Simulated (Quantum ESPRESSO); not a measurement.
## SnS2 (Berndtite-2T): equation of state with PBE

SnS2 (Berndtite-2T):

```
CELL_PARAMETERS angstrom
3.63900 0.00000 0.00000
-1.81950 3.15147 0.00000
0.00000 0.00000 5.86800
ATOMIC_POSITIONS crystal
Sn 0.00000 0.00000 0.00000
S 0.66667 0.33333 0.75000
S 0.33333 0.66667 0.25000
```

* Program: Quantum ESPRESSO 7.5
* Task: equation of state
* Functional: PBE
* Potentials or basis: PseudoDojo 0.4.1 SR PBE standard
* Cutoff: 980 eV
* Density cutoff: 3918 eV
* k mesh: 8 × 8 × 5
* Occupations: fermi-dirac, width 0.05 eV
* Spin: no spin polarisation

| Quantity | Value |
| --- | --- |
| Equilibrium volume | 23.72 Å³/atom (rough: see the caveat) |
| Bulk modulus at fixed shape and positions | 72 GPa (rough) |

Energy against volume, from the lowest point:
| volume (Å³/atom) | energy (meV/atom) |
| --- | --- |
| 21.086 | 81.74 |
| 21.535 | 54.03 |
| 21.983 | 32.78 |
| 22.432 | 17.32 |
| 22.880 | 7.05 |
| 23.329 | 1.44 |
| 23.778 | 0.00 |

All runs of the series together: 7.4 min on 1 thread of Arm Neoverse V1, with other jobs on the host.

Caveat: the minimum lies near or beyond the end of the volumes run; the cell was scaled at fixed shape and fractional positions, which overstates the stiffness of a crystal with free parameters, most of all of layers and chains; this functional lacks dispersion, which binds the layers, so the pressure and a relaxed spacing across them are unreliable.
